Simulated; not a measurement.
Runs of the program on MnAlGe. It takes space group P4/nmm (No. 129, tetragonal). Conventional cell: a = 3.914 Å, b = 3.914 Å, c = 5.933 Å, α = 90.00°, β = 90.00°, γ = 90.00°. Around Ge (site symmetry 4mm) lie 4 Mn at 2.57 Å and 5 Al at 2.65 to 2.77 Å. Around Mn (site symmetry -4m2) lie 4 Al at 2.54 Å and 4 Ge at 2.57 Å and 4 Mn at 2.77 Å. Al (site symmetry 4mm) is surrounded by 4 Mn at 2.54 Å and 5 Ge at 2.65 to 2.77 Å.

```csv
spin,fixed moment (μB),pressure (GPa),moment (μB),largest force (eV/Å)
"collinear, ferromagnetic start",12.0,30.1,12.00,2.51
"collinear, ferromagnetic start",8.0,9.7,8.00,1.74
"collinear, program default start",0.0,(a),0.00,0.89
"collinear, ferromagnetic start",2.0,(b),2.00,0.66
"collinear, ferromagnetic start",16.0,52.0,16.00,3.30
```

Alike in all rows: task single point; level PBEsol; potentials or basis built-in PAW; cell as given; k mesh 6 × 6 × 4; cutoff (eV) 420; smearing fermi-dirac 0.05 eV.

Problem. Estimate the missing entries.

Solution. (a) -8.4; (b) -7.5.

Caveats: the total moment is fixed, so each spin has its own Fermi level; the PAW data sets come from PBE, with cores solved anew for the run's functional, which leaves a small shift of forces and pressure; the thresholds are loose for stress; forces of over 1 eV/Å show positions far from the minimum, so gaps and moduli don't describe the material at rest (some runs); the pressure on the cell as given is tens of GPa (some runs).

Run times: 5 timed runs behind this (PBEsol single point; inputs of 6 atoms) took 6.1 to 9.9 s of wall time each (median 8.5 s), on 2 threads of Intel Xeon Platinum 8259CL (Skylake/Cascade Lake). Launch command: `dft run input.yaml --threads 2 --pin off --max-ram 5632MiB --backend cpu --events-out ev --progress --plain --runs-dir out`. The hosts were shared, and the program was a development build.
